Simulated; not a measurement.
# One geometry of Hf₃N₂, one setting changed: set of potentials

Method: DFT PBE, scalar-relativistic, plane waves. The atoms stay where they are, in a cell that isn't relaxed at these levels; pressure is positive in compression. Spin–orbit coupling is left out, which matters for the gaps of heavy elements.

```xyz
5
Lattice="1.5994 0.9234 7.7548 -1.5994 0.9234 7.7548 0.0000 -1.8469 7.7548" Properties=species:S:1:pos:R:3 pbc="T T T"
Hf    0.0000    0.0000   18.1328
Hf    0.0000    0.0000    5.1317
Hf    0.0000    0.0000    0.0000
N     0.0000    0.0000   14.2359
N     0.0000    0.0000    9.0286
```

The Γ-centred k-mesh is 12×12×12, the occupation rule is Gaussian smearing, 0.1 eV and the spin treatment is unpolarised.

```
set of potentials cutoff (eV) gap on mesh (eV) P (GPa) largest force (eV/Å)
PAW (default set)          420             metal      5.0                 0.182
 PAW (harder set)          870             metal      5.1                 0.185
```

Q: What do the runs give for norm-conserving potentials?

A: They give:

```tsv
set of potentials	cutoff (eV)	gap on mesh (eV)	P (GPa)	largest force (eV/Å)
norm-conserving potentials	1240	metal	5.2	0.184
```

Run times: 3 timed runs behind this (PBE single point; inputs of 5 atoms) took 50 s to 2.9 min of wall time each, on one thread of Arm Neoverse V2 or Intel Xeon at 2.7 GHz. Launch command: `dft run input.yaml --threads 1 --pin off --max-ram 2560MiB --backend cpu --events-out ev --progress --plain --runs-dir out`. The hosts were shared with other jobs. The program was a development build.
